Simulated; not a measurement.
# Sr: frozen-core PAW against all-electron methods

```yaml
crystal:
  lattice:
    - [4.27233, 0.00000, 0.00000]
    - [-2.13617, 3.69995, 0.00000]
    - [0.00000, 0.00000, 6.99728]
  atoms:
    - { symbol: Sr, position: [0.33333, 0.66667, 0.25000] }
    - { symbol: Sr, position: [0.66667, 0.33333, 0.75000] }
```

Atom numbers follow the list: Sr1, Sr2.

The cell is the one relaxed in the Materials Project (mp-139), not relaxed further here; entries there can be hypothetical. The listed cell was then made from it by scaling, straining or moving an atom.

Levels of theory: DFT, r2SCAN, PAW with the program's default frozen-core files, scalar-relativistic; DFT, r2SCAN, all-electron LAPW, scalar-relativistic.

For PAW: a Γ-centred 11×11×6 k mesh, Fermi–Dirac smearing of 0.05 eV, cutoff 500 eV, no spin polarisation; the PAW files were made with PBE, and the program remakes their frozen cores for this functional. LAPW targets a basis error of 0.25 meV/atom. The runs share mesh, smearing and spin set-up. Plane-wave (PAW) pressures include the program's estimate of the Pulay term.

Stress and pressure are positive in compression.

The change that made this cell: volume scaled by 0.98.

| quantity | PAW | LAPW |
| --- | --- | --- |
| pressure (GPa) | 0.43 | 0.43 |
| stress xx (GPa) | 0.32 | 0.32 |
| stress zz (GPa) | 0.65 | 0.65 |

PAW's pressure differs from the LAPW value by about 0.01 GPa or less.

Of two timed runs behind this (inputs of 2 atoms), the shorter took 10 s of wall time and the longer 14 s, on one thread of Arm Neoverse V2. Launch command: `dft run input.yaml --threads 1 --pin off --max-ram 2048MiB --backend cpu --events-out ev --progress --plain --runs-dir out`. The hosts were shared, and the program was a development build.
